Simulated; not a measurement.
Input for the program (plane-wave DFT, PAW):

```yaml
crystal:
  lattice:
    - [6.1301730421, 0.0, 0.0]
    - [0.0, 4.0434339166, 4.2464941]
    - [0.0, -4.0434339166, 4.2464941]
  atoms:
    - { symbol: Sn, position: [0.5, 0.3722767081, 0.3722767081] }
    - { symbol: H, position: [0.2018469497, 0.7248921725, 0.7248921725] }
    - { symbol: H, position: [0.7981530503, 0.7248921725, 0.7248921725] }
    - { symbol: H, position: [0.3253120641, 0.9116833605, 0.9116833605] }
    - { symbol: H, position: [0.6746879359, 0.9116833605, 0.9116833605] }
    - { symbol: H, position: [0.0, 0.0455568746, 0.0455568746] }
    - { symbol: C, position: [0.0, 0.9168927487, 0.9168927487] }
    - { symbol: Br, position: [0.5, 0.8747215138, 0.3461527489] }
    - { symbol: Br, position: [0.5, 0.3461527489, 0.8747215138] }
    - { symbol: Br, position: [0.0, 0.4089637017, 0.4089637017] }
    - { symbol: "N", position: [0.1883472706, 0.844541319, 0.844541319] }
    - { symbol: "N", position: [0.8116527294, 0.844541319, 0.844541319] }
basis:
  ecutwfc: 420
kpoints:
  mp_grid: { grid: [4, 4, 4] }
hamiltonian:
  xc: pbe
  dispersion: d3bj
scf:
  occupations: { method: gaussian, width: 0.02 }
output:
  forces: true
  stress: true
  eigenvalues: true
magnetization:
  noncollinear: true
  spin_orbit: true
```

Run as
```bash
dft run input.yaml --threads 2 --pin off --max-ram 5120MiB --backend cpu --events-out ev --progress --plain --runs-dir out
```

Method: DFT PBE+D3(BJ), spin-orbit coupling, plane waves, PAW.

Part of what the program printed, abridged:

```
Pseudopotentials: kind: paw_fr
Pseudopotential: Sn, paw_fr, valence charge 14, recommended cutoff 420 eV (normal)#standard-fr
Pseudopotential: H, paw_fr, valence charge 1, recommended cutoff 420 eV (normal)#standard-fr
Pseudopotential: C, paw_fr, valence charge 4, recommended cutoff 420 eV (normal)#standard-fr
Pseudopotential: Br, paw_fr, valence charge 7, recommended cutoff 420 eV (normal)#standard-fr
Pseudopotential: N, paw_fr, valence charge 5, recommended cutoff 420 eV (normal)#standard-fr
Functional definition: PBE
non-collinear run that drives no moment, with spin-orbit: no starting moment large enough to seed its density (crystal.atoms[].spin), no starting occupations that ask for one, no magnetisation constraint and no magnetic field, so the semilocal B_xc is pinned to zero
Crystal: 12 atoms, lattice volume = 210.515 Å³
Basis set: ecut = 420 eV, 4119 PW (Γ), exchange–correlation on 90×80×80 points (8 copies of the dense FFT grid, shifted against one another)
Bands: 78, of which v1, the nominal top of the filled ones, is band 54 counted from 1 (53 counted from 0)
Symmetry: 4 space group operations + 4 with time reversal
Magnetic group: BNS 38.188 (UNI 286), of the structure as read, at distance tolerance 5.9e-5 Å
k-points: 21 of 64 (time reversal used)
Projection manifold: j_resolved (fully-relativistic pseudo-atomic orbitals)
Initial density: superposition of atomic densities (chi_scale 0.1, normalization cell), built separately for each of the 2 bonded fragments (scf.initial_density.interfragment_charge_transfer: auto; true builds it for the cell as a whole; a typed value also counts as a typed key of the start: scf.initial_density.chi_scale says what that changes, if anything)
Initial wavefunctions: pseudopotential atomic-orbital guess
Functional: x = pbe(κ = 0.804, μ = 0.21951497), c = pbe(β = 0.06672455)
SCF iter   1: F=—  HF=-15484.493718 eV  |F-HF|=—  |Δ(HF+E_count)|=         —  Δρ=6.87e-2  dr2=8.43e0  dr2_m=0.00e0 (ungated) ethr=3.10e-3  |M|=0.00e0 ∫|m|=0.00e0 μB  |m|>n=0.0e0 m-floor=0.0e0 τ_xc=0.0e0  β_m=0.30  ⟨swp⟩=8.0  Hψ=8771  notcnv=0  defer=203
spin=Noncollinear: Resta preconditioning applied to the charge; magnetization (m_x, m_y, m_z) channels mix plain (no charge-response kernel on spin).
SCF iter   2: F=—  HF=-15482.727719 eV  |F-HF|=—  |Δ(HF+E_count)|=    1.77e0  Δρ=4.23e-2  dr2=2.97e0  dr2_m=0.00e0 (ungated) ethr=3.10e-3  |M|=0.00e0 ∫|m|=0.00e0 μB  |m|>n=0.0e0 m-floor=0.0e0 τ_xc=0.0e0  β_m=0.49  ⟨swp⟩=2.1  Hψ=2962  notcnv=0  defer=360
SCF iter   3: F=—  HF=-15481.929399 eV  |F-HF|=—  |Δ(HF+E_count)|=   7.98e-1  Δρ=1.19e-2  dr2=2.05e-1  dr2_m=0.00e0 (ungated) ethr=3.10e-3  |M|=0.00e0 ∫|m|=0.00e0 μB  |m|>n=0.0e0 m-floor=0.0e0 τ_xc=0.0e0  β_m=0.58  ⟨swp⟩=2.9  Hψ=2944  notcnv=0  defer=364
SCF iter   4: F=—  HF=-15481.910707 eV  |F-HF|=—  |Δ(HF+E_count)|=   1.87e-2  Δρ=2.87e-3  dr2=1.65e-2  dr2_m=0.00e0 (ungated) ethr=3.80e-4  |M|=0.00e0 ∫|m|=0.00e0 μB  |m|>n=0.0e0 m-floor=0.0e0 τ_xc=0.0e0  β_m=0.65  ⟨swp⟩=2.7  Hψ=2891  notcnv=0  defer=364
SCF iter   5: F=—  HF=-15481.916635 eV  |F-HF|=—  |Δ(HF+E_count)|=   5.93e-3  Δρ=7.61e-4  dr2=1.55e-3  dr2_m=0.00e0 (ungated) ethr=3.06e-5  |M|=0.00e0 ∫|m|=0.00e0 μB  |m|>n=0.0e0 m-floor=0.0e0 τ_xc=0.0e0  β_m=0.82  ⟨swp⟩=2.1  Hψ=2183  notcnv=0  defer=364
SCF iter   6: F=—  HF=-15481.918211 eV  |F-HF|=—  |Δ(HF+E_count)|=   1.58e-3  Δρ=1.40e-4  dr2=4.72e-5  dr2_m=0.00e0 (ungated) ethr=2.87e-6  |M|=0.00e0 ∫|m|=0.00e0 μB  |m|>n=0.0e0 m-floor=0.0e0 τ_xc=0.0e0  β_m=0.81  ⟨swp⟩=2.0  Hψ=2306  notcnv=0  defer=364
SCF iter   7: F=—  HF=-15481.918171 eV  |F-HF|=—  |Δ(HF+E_count)|=   3.98e-5  Δρ=3.89e-5  dr2=4.38e-6  dr2_m=0.00e0 (ungated) ethr=8.74e-8  |M|=0.00e0 ∫|m|=0.00e0 μB  |m|>n=0.0e0 m-floor=0.0e0 τ_xc=0.0e0  β_m=0.91  ⟨swp⟩=2.0  Hψ=2443  notcnv=0  defer=364
SCF iter   8: F=—  HF=-15481.918178 eV  |F-HF|=—  |Δ(HF+E_count)|=   6.04e-6  Δρ=1.32e-5  dr2=3.49e-7  dr2_m=0.00e0 (ungated) ethr=8.11e-9  |M|=0.00e0 ∫|m|=0.00e0 μB  |m|>n=0.0e0 m-floor=0.0e0 τ_xc=0.0e0  β_m=0.87  ⟨swp⟩=2.0  Hψ=2191  notcnv=0  defer=364
SCF iter   9: F=-15481.918178 eV  HF=-15481.918178 eV  |F-HF|=2.09e-8  |Δ(HF+E_count)|=   1.33e-7  Δρ=3.02e-6  dr2=2.41e-8  dr2_m=0.00e0 (ungated) ethr=1.85e-10  |M|=0.00e0 ∫|m|=0.00e0 μB  |m|>n=0.0e0 m-floor=0.0e0 τ_xc=0.0e0  ⟨swp⟩=17.0  Hψ=11084  notcnv=0
SCF 1 converged in 9 iterations: F = -15481.918178 eV  dr2 = 2.41e-8
SCF converged after 9 iterations
Magnetization: |M| = 0.0000 μB, M = (+0.0000, +0.0000, +0.0000) μB
Absolute magnetization: 0.0000 μB (∫|m|)
  site 0: m = (+0.0000, +0.0000, +0.0000) μB, |m| = 0.0000 μB  (R = 1.21 Å)
  site 1: m = (+0.0000, +0.0000, +0.0000) μB, |m| = 0.0000 μB  (R = 0.42 Å)
  site 2: m = (+0.0000, +0.0000, +0.0000) μB, |m| = 0.0000 μB  (R = 0.42 Å)
  site 3: m = (+0.0000, +0.0000, +0.0000) μB, |m| = 0.0000 μB  (R = 0.42 Å)
  site 4: m = (+0.0000, +0.0000, +0.0000) μB, |m| = 0.0000 μB  (R = 0.42 Å)
  site 5: m = (+0.0000, +0.0000, +0.0000) μB, |m| = 0.0000 μB  (R = 0.45 Å)
  site 6: m = (+0.0000, +0.0000, +0.0000) μB, |m| = 0.0000 μB  (R = 0.45 Å)
  site 7: m = (+0.0000, +0.0000, +0.0000) μB, |m| = 0.0000 μB  (R = 1.14 Å)
  site 8: m = (+0.0000, +0.0000, +0.0000) μB, |m| = 0.0000 μB  (R = 1.14 Å)
  site 9: m = (+0.0000, +0.0000, +0.0000) μB, |m| = 0.0000 μB  (R = 1.22 Å)
  site 10: m = (+0.0000, +0.0000, +0.0000) μB, |m| = 0.0000 μB  (R = 0.42 Å)
  site 11: m = (+0.0000, +0.0000, +0.0000) μB, |m| = 0.0000 μB  (R = 0.42 Å)
Free energy (F): -15481.918178 eV
Harris-Foulkes:  -15481.918178 eV  (|F-HF|=2.09e-8)
Internal energy: -15481.918178 eV  (E = F + TS)
E sigma→0 (E₀):  -15481.918178 eV
Fermi energy:    3.550219 eV
--- Per-component energies (eV) ---
  E_band       = -394.568499
  E_kinetic    = 1007.089376
  E_local      = -3223.430583  (includes V_loc(G=0)·N_el)
  E_nonlocal   = 306.166670
  E_hartree    = 1310.368855
  E_xc         = -1386.390009
  E_vxc        = -672.150269  (∫ρ·V_xc dr)
  E_paw        = -11233.430264  (= ΣΔE_a)
  E_vpaw       = -432.972175  (= ΣTr[D̂ρ^β])
  E_aug_tail   = -0.006256  (compensation charges beyond the density's cutoff)
  E_ewald      = -2260.953280
  E_disp       = -1.332687  (pairwise vdW)
  E_smearing   =  0.000000  (= −TS)
--- Forces (eV/Å), atoms counted from 1 ---
  atom   1  Sn     0.00000000     0.00000000    -0.00145950
  atom   2  H      0.00165946     0.00000000    -0.00892720
  atom   3  H     -0.00165946     0.00000000    -0.00892720
  atom   4  H      0.00878386     0.00000000     0.00449039
  atom   5  H     -0.00878386     0.00000000     0.00449039
  atom   6  H      0.00000000     0.00000000     0.00963972
  atom   7  C      0.00000000     0.00000000    -0.01612053
  atom   8  Br     0.00000000    -0.00142320     0.00018943
  atom   9  Br     0.00000000     0.00142320     0.00018943
  atom  10  Br     0.00000000     0.00000000     0.00056283
  atom  11  N     -0.01040829     0.00000000     0.00794052
  atom  12  N      0.01040829     0.00000000     0.00794052
--- Stress (GPa, compression-positive) ---
       -0.041130       0.000000       0.000000
        0.000000      -0.014438       0.000000
        0.000000       0.000000      -0.024988
  P = ⅓ Tr σ = -0.0269 GPa (-0.269 kbar)
--- Band table (eV; the first three rows and the last of 21) ---
  k-point 0: bands = ["-19.2558", "-19.2558", "-19.2492", "-19.2492", "-18.2233", "-18.2233", "-18.2129", "-18.2129", "-18.2066", "-18.2066", "-17.8773", "-17.8773", "-15.5920", "-15.5920", "-11.8621", "-11.8621", "-11.4240", "-11.4240", "-11.0376", "-11.0376", "-9.5336", "-9.5336", "-7.8602", "-7.8602", "-6.9715", "-6.9715", "-5.1067", "-5.1067", "-3.8318", "-3.8318", "-3.2735", "-3.2735", "-2.7318", "-2.7318", "-1.6071", "-1.6071", "-1.3309", "-1.3309", "-1.0148", "-1.0148", "0.0719", "0.0719", "0.4183", "0.4183", "0.6528", "0.6528", "0.7984", "0.7984", "0.8416", "0.8416", "1.0828", "1.0828", "1.3206", "1.3206", "5.6521", "5.6521", "6.4572", "6.4572", "7.2855", "7.2855", "7.6460", "7.6460" ...
  k-point 1: bands = ["-19.2553", "-19.2552", "-19.2490", "-19.2490", "-18.2223", "-18.2220", "-18.2124", "-18.2123", "-18.2066", "-18.2066", "-17.8766", "-17.8766", "-15.5916", "-15.5916", "-11.8038", "-11.8037", "-11.4877", "-11.4874", "-11.0444", "-11.0443", "-9.5401", "-9.5400", "-7.8567", "-7.8566", "-6.9738", "-6.9738", "-5.1085", "-5.1085", "-3.8360", "-3.8353", "-3.4277", "-3.4244", "-3.2248", "-3.2241", "-1.4322", "-1.4304", "-0.9549", "-0.9541", "-0.3649", "-0.3636", "0.0298", "0.0302", "0.2922", "0.4134", "0.6030", "0.6738", "0.7473", "0.7974", "0.9030", "0.9091", "1.0860", "1.1424", "1.2869", "1.3262", "5.6487", "5.6489", "6.4689", "6.5374", "6.8581", "6.8813", "7.1764", "7.1925" ...
  k-point 2: bands = ["-19.2547", "-19.2547", "-19.2487", "-19.2487", "-18.2210", "-18.2210", "-18.2116", "-18.2116", "-18.2067", "-18.2067", "-17.8758", "-17.8758", "-15.5913", "-15.5913", "-11.6814", "-11.6814", "-11.6170", "-11.6170", "-11.0491", "-11.0491", "-9.5464", "-9.5464", "-7.8532", "-7.8532", "-6.9762", "-6.9762", "-5.1104", "-5.1104", "-3.8409", "-3.8409", "-3.7737", "-3.7737", "-3.2156", "-3.2156", "-1.3677", "-1.3677", "-0.8885", "-0.8885", "-0.0004", "-0.0004", "0.1095", "0.1095", "0.3058", "0.3058", "0.6123", "0.6123", "0.8409", "0.8409", "1.0354", "1.0354", "1.2137", "1.2137", "1.6963", "1.6963", "4.9435", "4.9435", "5.6604", "5.6604", "7.0374", "7.0374", "7.5535", "7.5535" ...
  k-point 20: bands = ["-19.2535", "-19.2535", "-19.2478", "-19.2478", "-18.2181", "-18.2181", "-18.2096", "-18.2096", "-18.2069", "-18.2069", "-17.8546", "-17.8546", "-15.6484", "-15.6484", "-11.6638", "-11.6638", "-11.5775", "-11.5775", "-11.0806", "-11.0806", "-9.4521", "-9.4521", "-7.6700", "-7.6700", "-7.0114", "-7.0114", "-5.5788", "-5.5788", "-4.8888", "-4.8888", "-3.7330", "-3.7330", "-3.2612", "-3.2612", "-0.2326", "-0.2326", "0.0212", "0.0212", "0.0750", "0.0750", "0.2972", "0.2972", "0.4789", "0.4789", "0.6444", "0.6444", "0.9692", "0.9692", "1.2491", "1.2491", "1.4982", "1.4982", "3.2678", "3.2678", "3.8326", "3.8326", "4.3002", "4.3002", "4.4393", "4.4393", "5.8167", "5.8167", " ...
```

The run converged.

It took 78 s on 2 threads of Arm Neoverse V1, on a shared host, peak memory 1.3 GiB.